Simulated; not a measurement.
**NbPO$_{5}$: reading a single point**

```yaml
crystal:
  lattice:
    - [6.45735, 0.00000, 0.00000]
    - [0.00000, 6.45735, 0.00000]
    - [0.00000, 0.00000, 4.14517]
  atoms:
    - { symbol: Nb, position: [0.25000, 0.25000, 0.78180] }
    - { symbol: Nb, position: [0.75000, 0.75000, 0.21820] }
    - { symbol: O, position: [0.25000, 0.25000, 0.20580] }
    - { symbol: O, position: [0.75000, 0.75000, 0.79420] }
    - { symbol: P, position: [0.25000, 0.75000, 0.50000] }
    - { symbol: P, position: [0.75000, 0.25000, 0.50000] }
    - { symbol: O, position: [0.76940, 0.44430, 0.28660] }
    - { symbol: O, position: [0.05570, 0.76940, 0.28660] }
    - { symbol: O, position: [0.73060, 0.05570, 0.28660] }
    - { symbol: O, position: [0.44430, 0.73060, 0.28660] }
    - { symbol: O, position: [0.23060, 0.55570, 0.71340] }
    - { symbol: O, position: [0.94430, 0.23060, 0.71340] }
    - { symbol: O, position: [0.26940, 0.94430, 0.71340] }
    - { symbol: O, position: [0.55570, 0.26940, 0.71340] }
```

Single point with PBE, no spin polarisation. Cutoff 420 eV, PAW datasets, 4×4×6 Γ-centred k mesh, fermi-dirac filling (width 0.1 eV).

- Electronic structure: The gap is 3.34 eV, indirect (the least direct gap found is 3.57 eV). A semilocal functional usually gives too small a gap.
- Band edges: Within 0.7 eV of the edges, the states project mainly on O p (98 %) below the gap and on Nb d (70 %) and O p (22 %) above it.
- Forces: The largest is on Nb1 (and as large on other atoms): 0.20 eV/Å, components (0.00, 0.00, -0.20). It makes 180° with the line to a nearest neighbour, O3 at 1.76 Å, pointing away from it.
- Formation energy: -2.46 eV an atom against the elements' usual phases (free molecules for gases, crystals otherwise, with no correction for O₂ or N₂), so it is bound against them; other compounds may still compete. Relaxing would lower it.

Origin: a database entry at a rescaled volume.

Timing: the run behind this (14 atoms in its input) took 2.3 min (wall time) on one thread (processor not recorded). The program was a development build.
